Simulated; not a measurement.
**BaBr2: field gradients at two levels of theory**

Cell: an entry of the Crystallography Open Database (COD), ions relaxed with PBE at fixed cell.

Space group Pnma (No. 62); a = 8.2760, b = 4.9560, c = 9.9190 Å.

| site | Wyckoff | site symmetry | x | y | z |
| --- | --- | --- | --- | --- | --- |
| Ba | 4c | .m. | 0.2465 | 0.2500 | 0.1155 |
| Br5 | 4c | .m. | 0.0254 | 0.2500 | 0.8322 |
| Br9 | 4c | .m. | 0.1422 | 0.2500 | 0.4278 |

One atom of each set is listed.

First run. Method: Kohn–Sham DFT, PBE, plane waves and PAW, scalar-relativistic, 420 eV cutoff, Γ-centred 4×6×3 k-points, Fermi–Dirac smearing 0.02 eV.

```json
{"site": "Ba", "V_zz (10²¹ V/m²)": "-4.31", "η": "0.68"}
{"site": "Br5", "V_zz (10²¹ V/m²)": "-3.70", "η": "0.11"}
{"site": "Br9", "V_zz (10²¹ V/m²)": "4.79", "η": "0.11"}
```

Second run. The same atoms and settings, except that the functional is r2SCAN and the cutoff is 500 eV.

Question: What does the second run give?

Answer: 

| site | V_zz | η | change of V_zz |
| --- | --- | --- | --- |
| Ba | -4.60 | 0.68 | -0.29 |
| Br5 | -3.78 | 0.08 | -0.08 |
| Br9 | 4.60 | 0.10 | -0.19 |

The largest change of V_zz is on Ba, from -4.31 to -4.60. In per cent, |V_zz| changes by +7 on Ba, -4 to +2 on Br (all sites that start above 0.5).

Without spin–orbit coupling (the program notes it for Ba) the gradients can shift by some per cent, and by up to a factor of two, as the program warns.

Time and hardware: of two timed runs behind this (inputs of 12 atoms), the shorter took 1.8 min of wall time and the longer 1.9 min, on one thread of Arm Neoverse V1. Launch command: `dft run input.yaml --threads 1 --pin off --max-ram 2560MiB --backend cpu --events-out ev --progress --plain --runs-dir out`. The hosts were shared, so the times are rough. The program was a development build.
